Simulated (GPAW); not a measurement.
Crystal: MnAu.

```
Au Mn
1.0
     6.41552    0.00000    0.00000
     0.00000    3.20776    0.00000
     0.00000    0.00000    3.20776
Au Mn
2 2
Direct
  0.00000 0.00000 0.00000
  0.50000 0.00000 0.00000
  0.25000 0.50000 0.50000
  0.75000 0.50000 0.50000
```

The cell comes from a database or a generator and needn't be the stable form of this composition.

Alike in all runs: program GPAW 26.7.0; functional PBEsol; potentials or basis PAW data sets generated in the run's folder for this functional; cutoff 600 eV; basis pw; k mesh 4 × 8 × 8; occupations fermi-dirac, width 0.05 eV.

The same cell was started in several ways:

| start | free energy over the lowest (meV/atom) | net moment (μB) | site or absolute moments (μB) | gap |
| --- | --- | --- | --- | --- |
| no spin polarisation | 793.7 | - | - | none (metal or under the smearing width) |
| collinear spin, antiferromagnetic start of up to 5.5 μB | 0.0 | 0.00 | Au -0.00; Mn +3.79, -3.79 | none (metal or under the smearing width) |
| collinear spin, ferromagnetic start of up to 4 μB | 50.7 | 8.05 | Au +0.06; Mn +3.75 | none (metal or under the smearing width) |
| collinear spin, antiferromagnetic start of up to 4 μB | 0.0 | 0.00 | Au +0.00; Mn +3.79, -3.79 | none (metal or under the smearing width) |
| collinear spin, ferromagnetic start of up to 5.5 μB | 50.7 | 8.05 | Au +0.06; Mn +3.75 | none (metal or under the smearing width) |

The spin-polarised runs without a constraint all converged, yet they end up to 51 meV/atom apart: a converged run can sit in a state that isn't the lowest. Allowing spin polarisation gains 794 meV/atom. A still lower state may exist.

Timing: 5 timed runs behind this (PBEsol single point; inputs of 4 atoms) took 59 s to 2 min of wall time each (median 1.8 min), on one thread of Intel Xeon 6975P-C (Granite Rapids). The hosts were shared with other jobs.
